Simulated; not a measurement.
LiNbO$_{2}$ (P6_3/mmc), random displacements

Theory: DFT r2SCAN, scalar-relativistic, plane waves, PAW. The runs took a 500 eV cutoff, a Γ-centred 12×12×4 mesh and Gaussian smearing (0.05 eV). No spin polarisation. Energies are free energies at this smearing, counted from the undisturbed cell; pressure is positive in compression.

Reference structure (as given, not relaxed at this level, and it needn't be the usual structure):

```xyz
8
Lattice="2.9210 0.0000 0.0000 -1.4605 2.5297 0.0000 0.0000 0.0000 10.4590" Properties=species:S:1:pos:R:3 pbc="T T T"
Li    0.0000    0.0000    0.0000
Li    0.0000    0.0000    5.2295
Nb    0.0000    1.6864    7.8442
Nb    1.4605    0.8432    2.6147
O     0.0000    1.6864    1.3440
O     1.4605    0.8432    6.5735
O     0.0000    1.6864    3.8855
O     1.4605    0.8432    9.1150
```

After a displacement of all atoms with no net shift and a strain of the cell, the run gives ΔE = 248.3 meV/atom; stress (xx, yy, zz, yz, xz, xy; compression positive) (3.76, 1.89, 4.68, 13.70, -2.28, 10.68) GPa; gap on the mesh 0.28 eV.

| atom | Fx (eV/Å) | Fy | Fz |
| --- | --- | --- | --- |
| Li1 | -0.076 | -0.195 | -0.908 |
| Li2 | 0.072 | 0.108 | 1.073 |
| Nb3 | -2.119 | 2.342 | 1.130 |
| Nb4 | 1.861 | 0.581 | -2.171 |
| O5 | -0.186 | -2.547 | -1.772 |
| O6 | 0.977 | -1.543 | -1.433 |
| O7 | -1.525 | 2.017 | 3.668 |
| O8 | 0.995 | -0.763 | 0.413 |

Task: Which displacements (Å, in the unstrained cell) and strain were applied?

Result:
```tsv
atom	ux	uy	uz
Li1	-0.06	0.11	0.21
Li2	-0.12	0.09	-0.15
Nb3	0.16	-0.11	-0.06
Nb4	-0.06	-0.09	0.08
O5	-0.05	0.03	0.11
O6	-0.04	-0.01	-0.04
O7	0.12	-0.15	-0.10
O8	0.05	0.14	-0.06
```
Strain (Voigt, engineering shear): (0.0076, 0.0119, 0.0512, -0.0926, -0.0373, -0.1008).

Cost: 1 run of about 2.4 core-minutes, on Arm Neoverse V2 (shared hosts).